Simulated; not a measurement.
**Mg: energy and pressure over a range of volumes**

Aim: scale the cell of Mg up and down at fixed shape and fractional positions, and get the equilibrium volume and bulk modulus with LAPW, PAW and all-electron datasets made for the crystal.

Method: DFT r²SCAN, scalar-relativistic.

**What was measured.**

Magnesium, hexagonal close-packed (P6₃/mmc)

Q: What is the spacing of the hexagonal planes?
A: STEM fringes in the Mg layers of a Mg/Co multilayer give c/2 = 0.26 ± 0.01 nm, matching bulk Mg [3]. This agrees with the hexagonal close-packed structure but is too coarse to test a computed c.

Q: How stiff is it?
A: Nanoindentation of a diamond-polished polycrystal gives a Young modulus of 38 ± 2 GPa [2], below the usual 45 GPa or so.

Q: How well does it conduct?
A: At room temperature, a film on glass has a resistivity of 5.69 ± 0.06 μΩ cm, above the usual 4.4 μΩ cm or so, probably because of surface oxide or impurities [1]. Phonons and defects supply all of this, so a static, perfect crystal would show none.

Q: What do core-level spectra show?
A: XPS of an argon-sputtered film puts Mg 2p at 48.7 eV [6], a doubtful value about 1 eV below the usual one. In ball-milled Mg(B₃H₈)₂–MgH₂, a small, broad X-ray absorption peak near 1300 eV is assigned to metallic Mg at the surface [5].

Q: How does its deposition compare with sodium's?
A: In tetrahydrofuran, cyclic voltammetry places Mg deposition 0.57 V above that of Na [4], which is not a difference of standard potentials.

Sources

[1] "The highly tunable Mg-Ni-H switchable mirror system" (2005, arXiv:cond-mat/0503147)
[2] "Enhancing Magnesium Bioactivity for Biomedical Applications: Effects of Laser Texturing and Sandblasting on Surface Properties" (2024, doi:10.3390/ma17204978)
[3] "Investigation of the thermal stability of Mg/Co periodic multilayers for EUV applications" (2011, arXiv:1112.1292)
[4] "Magnesium-Sodium Hybrid Battery With High Voltage, Capacity and Cyclability" (2018, doi:10.3389/fchem.2018.00611)
[5] "Thermal Conversion of Unsolvated Mg(B3H8)2 to BH4– in the Presence of MgH2" (2021, doi:10.1021/acsaem.1c00159)
[6] "Destabilized Passivation Layer on Magnesium-Based Intermetallics as Potential Anode Active Materials for Magnesium Ion Batteries" (2019, doi:10.3389/fchem.2019.00007)

The values used for the comparison:

From “Thermoelastic equation of state and melting of Mg metal at high pressure and high temperature”, 2019, arxiv:1909.00645, for a powder of Mg at 300 K: bulk modulus 32.5 ± 0.4 GPa.

The results are compared with them further down.

## (1) Starting point

The structure is hexagonal, space group P6_3/mmc (No. 194). The conventional cell has a = 3.172 Å, b = 3.172 Å, c = 5.141 Å, α = 90.00°, β = 90.00°, γ = 120.00°. Mg (site symmetry -6m2) is surrounded by 12 Mg at 3.16 to 3.17 Å.

Coordinates:

```
Mg
1.0
     3.17202    0.00000    0.00000
    -1.58601    2.74705    0.00000
     0.00000    0.00000    5.14120
Mg
2
Direct
  0.33333 0.66667 0.25000
  0.66667 0.33333 0.75000
```

Structure from a Materials Project entry, not relaxed further.

Atoms are numbered in the order of the input: Mg1, Mg2.

## (2) Volume × 0.96, LAPW

The input, input.yaml:

```yaml
crystal:
  lattice:
    - [3.1291528515, 0.0, 0.0]
    - [-1.5645764257, 2.7099258617, 0.0]
    - [0.0, 0.0, 5.0717206404]
  atoms:
    - { symbol: Mg, position: [0.3333333333, 0.6666666667, 0.25] }
    - { symbol: Mg, position: [0.6666666667, 0.3333333333, 0.75] }
kpoints:
  mp_grid: { grid: [15, 15, 8] }
scf:
  occupations: { method: fermi_dirac, width: 0.08 }
hamiltonian:
  xc: r2scan
  pseudopotentials: { kind: all_electron, lapw: { basis_error: 0.00025 } }
output:
  forces: true
  stress: true
  eigenvalues: true
```

Output, shortened:

```text
LAPW: plane waves up to 6.046 Å⁻¹, error target 2.5e-4 eV per atom; small_component_spin mean_spin; Mg in spheres of 1.557 Å, 10 of its electrons in bands, Dirac shells []
[...]
Pseudopotentials: kind: all_electron
Pseudopotential: Mg, LAPW, valence charge 10, Koelling and Harmon's equation, gaussian nucleus
Functional definition: r2SCAN
[...]
Crystal: 2 atoms, lattice volume = 43.007 Å³
Basis set: ecut = 139.26883962605498 eV, 147 PW (Γ), exchange–correlation at level 3
Bands: 14, of which v1, the nominal top of the filled ones, is band 10 counted from 1 (9 counted from 0)
Symmetry: 24 space group operations
Space group: P63/mmc (ITA 194), of the structure as read, at distance tolerance 3.5e-5 Å
k-points: 135 of 1800
[...]
SCF iter   1: F=—  HF=-10908.024845 eV  |F-HF|=—  |Δ(HF+E_count)|=         —  Δρ=8.48e-3  dr2=2.43e-2  dr2_τ=3.02e-3  ethr=1.21e-4  ⟨swp⟩=3.2  Hψ=14318  notcnv=0
[...]
the basis was enlarged: its passes take 924.6 KiB over the memory plan, 1 of 1 planned eigensolver slots
[...]
SCF iter   6: F=-10908.146260 eV  HF=-10908.146260 eV  |F-HF|=1.80e-7  |Δ(HF+E_count)|=   2.00e-6  Δρ=3.65e-6  dr2=7.91e-9  dr2_τ=2.08e-10  ethr=6.87e-10  ⟨swp⟩=3.0  Hψ=5523  notcnv=0
[...]
SCF converged after 6 iterations
Free energy (F): -10908.146260 eV
[...]
E sigma→0 (E₀):  -10908.138984 eV
Entropy (-TS):   -0.014553 eV (-7.277 meV/atom)
Fermi energy:    5.941362 eV
[...]
--- Forces (eV/Å), atoms counted from 1 ---
  atom   1  Mg    -0.00000000     0.00000000     0.00000000
  atom   2  Mg     0.00000000    -0.00000000     0.00000000
[...]
--- Stress (GPa, compression-positive) ---
        2.371057      -0.000000       0.000000
        0.000000       2.371057       0.000000
        0.000000       0.000000       1.530971
  P = ⅓ Tr σ = 2.0910 GPa (20.910 kbar)
--- Band table (eV; the first three rows and the last of 135) ---
  k-point 0: bands = ["-73.0769", "-73.0726", "-38.2087", "-38.1700", "-38.1700", "-38.1645", "-38.1635", "-38.1635", "-1.7452", "3.9361", "4.7677", "18.0155", "18.0155", "18.3356"]
[...]
```

Wall time 6.3 s (1 thread, shared host).

Result: pressure 2.09 GPa; no gap.

## (3) Volume × 0.96, PAW

input.yaml, as its differences from that of step 2:

```diff
@@ -14,3 +14,3 @@
   xc: r2scan
-  pseudopotentials: { kind: all_electron, lapw: { basis_error: 0.00025 } }
+  pseudopotentials: { kind: paw }
 output:
@@ -19 +19,2 @@
   eigenvalues: true
+  efg: { contact_densities: true }
```

Output, shortened:

```text
[...]
Pseudopotentials: kind: paw
Pseudopotential: Mg, paw, valence charge 10, recommended cutoff 500 eV (meta_gga)
[... 1 set-up line as earlier in the session ...]
[...]
Crystal: 2 atoms, lattice volume = 43.007 Å³
Basis set: ecut = 500 eV, 1099 PW (Γ), exchange–correlation on 96×96×160 points (64 copies of the dense FFT grid, shifted against one another)
Bands: 14, of which v1, the nominal top of the filled ones, is band 10 counted from 1 (9 counted from 0)
[... 2 set-up lines as earlier in the session ...]
k-points: 135 of 1800
[...]
SCF iter   1: F=—  HF=-3852.798367 eV  |F-HF|=—  |Δ(HF+E_count)|=         —  Δρ=7.59e-3  dr2=7.97e-3  dr2_τ=7.98e-4  ethr=1.77e-3  ⟨swp⟩=5.0  Hψ=10221  notcnv=0
[...]
--- Forces (eV/Å), atoms counted from 1 ---
  atom   1  Mg    -0.00000000     0.00000000     0.00000000
  atom   2  Mg     0.00000000    -0.00000000     0.00000000
[...]
--- Stress (GPa, compression-positive) ---
        2.390514       0.000000       0.000000
        0.000000       2.390514       0.000000
        0.000000       0.000000       1.552073
  P = ⅓ Tr σ = 2.1110 GPa (21.110 kbar)
--- PAW observables at the nuclei: V_zz in 10²¹ V/m², potentials from the cell's mean, atoms counted from 1 ---
  atom   1  Mg V_zz =    +0.095371   η = 0.0000   by run symmetry: allowed
            electrostatic potential = -1100.103380 V   contact ρ = 7785.629628 e/Å³
  atom   2  Mg V_zz =    +0.095371   η = 0.0000   by run symmetry: allowed
            electrostatic potential = -1100.103380 V   contact ρ = 7785.629628 e/Å³
--- Band table (eV; the first three rows and the last of 135) ---
  k-point 0: bands = ["-72.6768", "-72.6725", "-37.7982", "-37.7589", "-37.7589", "-37.7533", "-37.7523", "-37.7523", "-1.4667", "4.2163", "5.0457", "18.2609", "18.2609", "18.5806"]
[...]
```

Wall time 4.7 s (1 thread, shared host).

In short: pressure 2.11 GPa; no gap; Vzz Mg1 0.10 (η = 0.00) (10²¹ V/m²).

## (4) Volume × 0.96, crystal datasets

input.yaml, as its differences from that of step 3:

```diff
@@ -14,3 +14,3 @@
   xc: r2scan
-  pseudopotentials: { kind: paw }
+  pseudopotentials: { kind: all_electron, datasets: crystal }
 output:
```

Output, shortened:

```text
[...]
band count auto-derived: 15 (N_el = 20.0; filled up to band 10; 14 by the electrons, moments and atoms)
[...]
[... 1 set-up line as earlier in the session ...]
Pseudopotential: Mg, paw, valence charge 10, recommended cutoff 200 eV (normal), Koelling and Harmon's equation, gaussian nucleus
[... 1 set-up line as earlier in the session ...]
[...]
Crystal: 2 atoms, lattice volume = 43.007 Å³
Basis set: ecut = 200 eV, 287 PW (Γ), exchange–correlation on 60×60×96 points (27 copies of the dense FFT grid, shifted against one another)
Bands: 15, of which v1, the nominal top of the filled ones, is band 10 counted from 1 (9 counted from 0)
[... 2 set-up lines as earlier in the session ...]
k-points: 135 of 1800
[...]
--- Forces (eV/Å), atoms counted from 1 ---
  atom   1  Mg    -0.00000000     0.00000000     0.00000000
  atom   2  Mg     0.00000000    -0.00000000     0.00000000
[...]
--- Stress (GPa, compression-positive) ---
        2.369376      -0.000000       0.000000
        0.000000       2.369376       0.000000
        0.000000       0.000000       1.530704
  P = ⅓ Tr σ = 2.0898 GPa (20.898 kbar)
--- PAW observables at the nuclei: V_zz in 10²¹ V/m², potentials from the cell's mean, atoms counted from 1 ---
  atom   1  Mg V_zz =    +0.100721   η = 0.0000   by run symmetry: allowed
            electrostatic potential = -1099.611670 V   contact ρ = 7788.190740 e/Å³
  atom   2  Mg V_zz =    +0.100721   η = 0.0000   by run symmetry: allowed
            electrostatic potential = -1099.611670 V   contact ρ = 7788.190740 e/Å³
--- Band table (eV; the first three rows and the last of 135) ---
  k-point 0: bands = ["-73.0771", "-73.0728", "-38.2088", "-38.1702", "-38.1702", "-38.1647", "-38.1637", "-38.1637", "-1.7451", "3.9362", "4.7674", "18.0153", "18.0153"]
[...]
```

Run time: 10 s. Hardware: 1 thread, shared host.

In short: pressure 2.09 GPa; no gap; Vzz Mg1 0.10 (η = 0.00) (10²¹ V/m²).

## (5) Volume × 0.98, LAPW

The input, input.yaml:

```yaml
crystal:
  lattice:
    - [3.1507338979, 0.0, 0.0]
    - [-1.575366949, 2.7286155962, 0.0]
    - [0.0, 0.0, 5.1066991294]
  atoms:
    - { symbol: Mg, position: [0.3333333333, 0.6666666667, 0.25] }
    - { symbol: Mg, position: [0.6666666667, 0.3333333333, 0.75] }
kpoints:
  mp_grid: { grid: [15, 15, 8] }
scf:
  occupations: { method: fermi_dirac, width: 0.08 }
hamiltonian:
  xc: r2scan
  pseudopotentials: { kind: all_electron, lapw: { basis_error: 0.00025 } }
output:
  forces: true
  stress: true
  eigenvalues: true
```

Output, shortened:

```text
LAPW: plane waves up to 5.986 Å⁻¹, error target 2.5e-4 eV per atom; small_component_spin mean_spin; Mg in spheres of 1.568 Å, 10 of its electrons in bands, Dirac shells []
[...]
[... 3 set-up lines as earlier in the session ...]
[...]
Crystal: 2 atoms, lattice volume = 43.903 Å³
Basis set: ecut = 136.51405017470486 eV, 147 PW (Γ), exchange–correlation at level 3
Bands: 14, of which v1, the nominal top of the filled ones, is band 10 counted from 1 (9 counted from 0)
[... 2 set-up lines as earlier in the session ...]
k-points: 135 of 1800
[...]
SCF iter   1: F=—  HF=-10908.032965 eV  |F-HF|=—  |Δ(HF+E_count)|=         —  Δρ=8.37e-3  dr2=2.45e-2  dr2_τ=2.60e-3  ethr=1.22e-4  ⟨swp⟩=3.3  Hψ=14375  notcnv=0
[...]
SCF iter   6: F=-10908.155237 eV  HF=-10908.155237 eV  |F-HF|=2.02e-7  |Δ(HF+E_count)|=   2.34e-6  Δρ=3.99e-6  dr2=9.98e-9  dr2_τ=1.95e-10  ethr=7.64e-10  ⟨swp⟩=3.0  Hψ=5549  notcnv=0
[...]
SCF converged after 6 iterations
Free energy (F): -10908.155237 eV
[...]
E sigma→0 (E₀):  -10908.147761 eV
Entropy (-TS):   -0.014953 eV (-7.477 meV/atom)
Fermi energy:    5.770124 eV
[...]
--- Forces (eV/Å), atoms counted from 1 ---
  atom   1  Mg     0.00000000     0.00000000     0.00000000
  atom   2  Mg     0.00000000    -0.00000000     0.00000000
[...]
--- Stress (GPa, compression-positive) ---
        1.413930      -0.000000       0.000000
       -0.000000       1.413930       0.000000
        0.000000       0.000000       0.618223
  P = ⅓ Tr σ = 1.1487 GPa (11.487 kbar)
--- Band table (eV; the first three rows and the last of 135) ---
  k-point 0: bands = ["-73.2808", "-73.2770", "-38.4105", "-38.3747", "-38.3747", "-38.3697", "-38.3687", "-38.3687", "-1.8228", "3.7992", "4.5958", "17.7195", "17.7195", "17.9947"]
[...]
```

Wall time 6.2 s (1 thread, shared host).

In short: pressure 1.15 GPa; no gap.

## (6) Volume × 0.98, PAW

input.yaml, as its differences from that of step 5:

```diff
@@ -14,3 +14,3 @@
   xc: r2scan
-  pseudopotentials: { kind: all_electron, lapw: { basis_error: 0.00025 } }
+  pseudopotentials: { kind: paw }
 output:
@@ -19 +19,2 @@
   eigenvalues: true
+  efg: { contact_densities: true }
```

Output, shortened:

```text
[...]
[... 3 set-up lines as earlier in the session ...]
[...]
Crystal: 2 atoms, lattice volume = 43.903 Å³
Basis set: ecut = 500 eV, 1099 PW (Γ), exchange–correlation on 96×96×160 points (64 copies of the dense FFT grid, shifted against one another)
Bands: 14, of which v1, the nominal top of the filled ones, is band 10 counted from 1 (9 counted from 0)
[... 2 set-up lines as earlier in the session ...]
k-points: 135 of 1800
[...]
SCF iter   1: F=—  HF=-3852.807773 eV  |F-HF|=—  |Δ(HF+E_count)|=         —  Δρ=7.55e-3  dr2=8.06e-3  dr2_τ=7.32e-4  ethr=1.77e-3  ⟨swp⟩=5.0  Hψ=10272  notcnv=0
[...]
--- Forces (eV/Å), atoms counted from 1 ---
  atom   1  Mg     0.00000000    -0.00000000     0.00000000
  atom   2  Mg    -0.00000000    -0.00000000     0.00000000
[...]
--- Stress (GPa, compression-positive) ---
        1.431847      -0.000000       0.000000
       -0.000000       1.431847       0.000000
        0.000000       0.000000       0.637780
  P = ⅓ Tr σ = 1.1672 GPa (11.672 kbar)
--- PAW observables at the nuclei: V_zz in 10²¹ V/m², potentials from the cell's mean, atoms counted from 1 ---
  atom   1  Mg V_zz =    +0.092170   η = 0.0000   by run symmetry: allowed
            electrostatic potential = -1099.882548 V   contact ρ = 7785.590348 e/Å³
  atom   2  Mg V_zz =    +0.092170   η = 0.0000   by run symmetry: allowed
            electrostatic potential = -1099.882548 V   contact ρ = 7785.590348 e/Å³
--- Band table (eV; the first three rows and the last of 135) ---
  k-point 0: bands = ["-72.8872", "-72.8833", "-38.0065", "-37.9702", "-37.9702", "-37.9651", "-37.9640", "-37.9640", "-1.5501", "4.0734", "4.8682", "17.9603", "17.9603", "18.2352"]
[...]
```

Run time: 4.6 s. Hardware: 1 thread, shared host.

This run gives: pressure 1.17 GPa; no gap; Vzz Mg1 0.09 (η = 0.00) (10²¹ V/m²).

## (7) Volume × 1.02, LAPW

The input, input.yaml:

```yaml
crystal:
  lattice:
    - [3.1930306752, 0.0, 0.0]
    - [-1.5965153376, 2.7652456798, 0.0]
    - [0.0, 0.0, 5.1752536068]
  atoms:
    - { symbol: Mg, position: [0.3333333333, 0.6666666667, 0.25] }
    - { symbol: Mg, position: [0.6666666667, 0.3333333333, 0.75] }
kpoints:
  mp_grid: { grid: [15, 15, 8] }
scf:
  occupations: { method: fermi_dirac, width: 0.08 }
hamiltonian:
  xc: r2scan
  pseudopotentials: { kind: all_electron, lapw: { basis_error: 0.00025 } }
output:
  forces: true
  stress: true
  eigenvalues: true
```

Output, shortened:

```text
LAPW: plane waves up to 5.869 Å⁻¹, error target 2.5e-4 eV per atom; small_component_spin mean_spin; Mg in spheres of 1.589 Å, 10 of its electrons in bands, Dirac shells []
[...]
[... 3 set-up lines as earlier in the session ...]
[...]
Crystal: 2 atoms, lattice volume = 45.695 Å³
Basis set: ecut = 131.23423690581865 eV, 147 PW (Γ), exchange–correlation at level 3
Bands: 14, of which v1, the nominal top of the filled ones, is band 10 counted from 1 (9 counted from 0)
[... 1 set-up line as earlier in the session ...]
Space group: P63/mmc (ITA 194), of the structure as read, at distance tolerance 3.6e-5 Å
k-points: 135 of 1800
[...]
SCF iter   1: F=—  HF=-10908.034378 eV  |F-HF|=—  |Δ(HF+E_count)|=         —  Δρ=8.15e-3  dr2=2.48e-2  dr2_τ=1.92e-3  ethr=1.23e-4  ⟨swp⟩=3.3  Hψ=14341  notcnv=0
[...]
SCF iter   6: F=-10908.158647 eV  HF=-10908.158646 eV  |F-HF|=2.22e-7  |Δ(HF+E_count)|=   2.44e-6  Δρ=3.86e-6  dr2=9.74e-9  dr2_τ=1.79e-10  ethr=9.65e-10  ⟨swp⟩=3.0  Hψ=5566  notcnv=0
[...]
SCF converged after 6 iterations
Free energy (F): -10908.158647 eV
[...]
E sigma→0 (E₀):  -10908.150770 eV
Entropy (-TS):   -0.015752 eV (-7.876 meV/atom)
Fermi energy:    5.446856 eV
[...]
--- Forces (eV/Å), atoms counted from 1 ---
  atom   1  Mg     0.00000000     0.00000000     0.00000000
  atom   2  Mg    -0.00000000    -0.00000000     0.00000000
[...]
--- Stress (GPa, compression-positive) ---
       -0.244024       0.000000       0.000000
        0.000000      -0.244024       0.000000
        0.000000       0.000000      -0.960880
  P = ⅓ Tr σ = -0.4830 GPa (-4.830 kbar)
--- Band table (eV; the first three rows and the last of 135) ---
  k-point 0: bands = ["-73.6693", "-73.6661", "-38.7953", "-38.7645", "-38.7645", "-38.7604", "-38.7593", "-38.7593", "-1.9677", "3.5419", "4.2708", "17.1568", "17.1568", "17.3468"]
[...]
```

It took 5.9 s on 1 thread, shared host.

In short: pressure -0.48 GPa; no gap.

## (8) Volume × 1.02, PAW

input.yaml, as its differences from that of step 7:

```diff
@@ -14,3 +14,3 @@
   xc: r2scan
-  pseudopotentials: { kind: all_electron, lapw: { basis_error: 0.00025 } }
+  pseudopotentials: { kind: paw }
 output:
@@ -19 +19,2 @@
   eigenvalues: true
+  efg: { contact_densities: true }
```

Output, shortened:

```text
[...]
[... 3 set-up lines as earlier in the session ...]
[...]
Crystal: 2 atoms, lattice volume = 45.695 Å³
Basis set: ecut = 500 eV, 1141 PW (Γ), exchange–correlation on 96×96×160 points (64 copies of the dense FFT grid, shifted against one another)
Bands: 14, of which v1, the nominal top of the filled ones, is band 10 counted from 1 (9 counted from 0)
[... 2 set-up lines as earlier in the session ...]
k-points: 135 of 1800
[...]
SCF iter   1: F=—  HF=-3852.811995 eV  |F-HF|=—  |Δ(HF+E_count)|=         —  Δρ=7.46e-3  dr2=8.20e-3  dr2_τ=6.21e-4  ethr=1.77e-3  ⟨swp⟩=5.0  Hψ=10273  notcnv=0
[...]
--- Forces (eV/Å), atoms counted from 1 ---
  atom   1  Mg     0.00000000     0.00000000     0.00000000
  atom   2  Mg     0.00000000    -0.00000000     0.00000000
[...]
--- Stress (GPa, compression-positive) ---
       -0.228321       0.000000       0.000000
        0.000000      -0.228321       0.000000
        0.000000       0.000000      -0.943764
  P = ⅓ Tr σ = -0.4668 GPa (-4.668 kbar)
--- PAW observables at the nuclei: V_zz in 10²¹ V/m², potentials from the cell's mean, atoms counted from 1 ---
  atom   1  Mg V_zz =    +0.086311   η = 0.0000   by run symmetry: allowed
            electrostatic potential = -1099.463251 V   contact ρ = 7785.526289 e/Å³
  atom   2  Mg V_zz =    +0.086311   η = 0.0000   by run symmetry: allowed
            electrostatic potential = -1099.463251 V   contact ρ = 7785.526289 e/Å³
--- Band table (eV; the first three rows and the last of 135) ---
  k-point 0: bands = ["-73.2878", "-73.2846", "-38.4035", "-38.3722", "-38.3722", "-38.3680", "-38.3669", "-38.3669", "-1.7056", "3.8049", "4.5324", "17.3888", "17.3888", "17.5787"]
[...]
```

Wall time 5.9 s (1 thread, shared host).

This run gives: pressure -0.47 GPa; no gap; Vzz Mg1 0.09 (η = 0.00) (10²¹ V/m²).

## (9) Volume × 1.04, LAPW

The input, input.yaml:

```yaml
crystal:
  lattice:
    - [3.2137652216, 0.0, 0.0]
    - [-1.6068826108, 2.7832023237, 0.0]
    - [0.0, 0.0, 5.2088600914]
  atoms:
    - { symbol: Mg, position: [0.3333333333, 0.6666666667, 0.25] }
    - { symbol: Mg, position: [0.6666666667, 0.3333333333, 0.75] }
kpoints:
  mp_grid: { grid: [15, 15, 8] }
scf:
  occupations: { method: fermi_dirac, width: 0.08 }
hamiltonian:
  xc: r2scan
  pseudopotentials: { kind: all_electron, lapw: { basis_error: 0.00025 } }
output:
  forces: true
  stress: true
  eigenvalues: true
```

Output, shortened:

```text
LAPW: plane waves up to 5.813 Å⁻¹, error target 2.5e-4 eV per atom; small_component_spin mean_spin; Mg in spheres of 1.599 Å, 10 of its electrons in bands, Dirac shells []
[...]
[... 3 set-up lines as earlier in the session ...]
[...]
Crystal: 2 atoms, lattice volume = 46.591 Å³
Basis set: ecut = 128.73467409355962 eV, 147 PW (Γ), exchange–correlation at level 3
Bands: 14, of which v1, the nominal top of the filled ones, is band 10 counted from 1 (9 counted from 0)
[... 2 set-up lines as earlier in the session ...]
k-points: 135 of 1800
[...]
SCF iter   1: F=—  HF=-10908.028562 eV  |F-HF|=—  |Δ(HF+E_count)|=         —  Δρ=8.05e-3  dr2=2.50e-2  dr2_τ=1.64e-3  ethr=1.24e-4  ⟨swp⟩=3.3  Hψ=14312  notcnv=0
[...]
SCF iter   6: F=-10908.153976 eV  HF=-10908.153975 eV  |F-HF|=2.07e-7  |Δ(HF+E_count)|=   2.24e-6  Δρ=3.52e-6  dr2=8.05e-9  dr2_τ=1.70e-10  ethr=1.09e-9  ⟨swp⟩=2.8  Hψ=5513  notcnv=0
[...]
SCF converged after 6 iterations
Free energy (F): -10908.153976 eV
[...]
E sigma→0 (E₀):  -10908.145901 eV
Entropy (-TS):   -0.016149 eV (-8.074 meV/atom)
Fermi energy:    5.294146 eV
[...]
--- Forces (eV/Å), atoms counted from 1 ---
  atom   1  Mg     0.00000000    -0.00000000     0.00000000
  atom   2  Mg    -0.00000000     0.00000000     0.00000000
[...]
--- Stress (GPa, compression-positive) ---
       -0.959821       0.000000       0.000000
        0.000000      -0.959821       0.000000
        0.000000       0.000000      -1.641706
  P = ⅓ Tr σ = -1.1871 GPa (-11.871 kbar)
--- Band table (eV; the first three rows and the last of 135) ---
  k-point 0: bands = ["-73.8545", "-73.8516", "-38.9788", "-38.9503", "-38.9503", "-38.9465", "-38.9454", "-38.9454", "-2.0353", "3.4210", "4.1170", "16.8891", "16.8891", "17.0386"]
[...]
```

Run time: 5.9 s. Hardware: 1 thread, shared host.

Read from it: pressure -1.19 GPa; no gap.

(Continued in part 2 of 2.)
